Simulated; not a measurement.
Crystal: SrO.

```
CELL_PARAMETERS angstrom
3.55329 0.00000 0.00000
-1.77664 3.07724 0.00000
0.00000 0.00000 6.21730
ATOMIC_POSITIONS crystal
Sr 0.66667 0.33333 0.75000
Sr 0.33333 0.66667 0.25000
O 0.00000 0.00000 0.50000
O 0.00000 0.00000 0.00000
```

Measurements of this composition are mostly on another form, of space group No. 225.

Program: an electronic-structure code. Alike in all runs: potentials or basis all-electron LAPW, scalar-relativistic; no spin polarisation; cell as given; k mesh 9 × 9 × 5; smearing fermi-dirac 0.05 eV.

Task: Order these runs on this cell by their pressure, lowest first.
A. level PBEsol; cutoff (eV) 199; basis error allowed 0.002 eV/atom
B. level PBE; cutoff (eV) 216; basis error allowed 0.001 eV/atom
C. level r2SCAN; cutoff (eV) 199; basis error allowed 0.002 eV/atom
D. level LDA; cutoff (eV) 198; basis error allowed 0.002 eV/atom

Result: D (-5.6 GPa), A (-2.4 GPa), C (-0.4 GPa), B (1.4 GPa).

Cost: 4 timed runs behind this (inputs of 4 atoms) took 13 to 14 s of wall time each, on 2 threads of Arm Neoverse V1 or Intel Xeon Platinum 8488C (Sapphire Rapids). The hosts were shared, and the program was a development build.
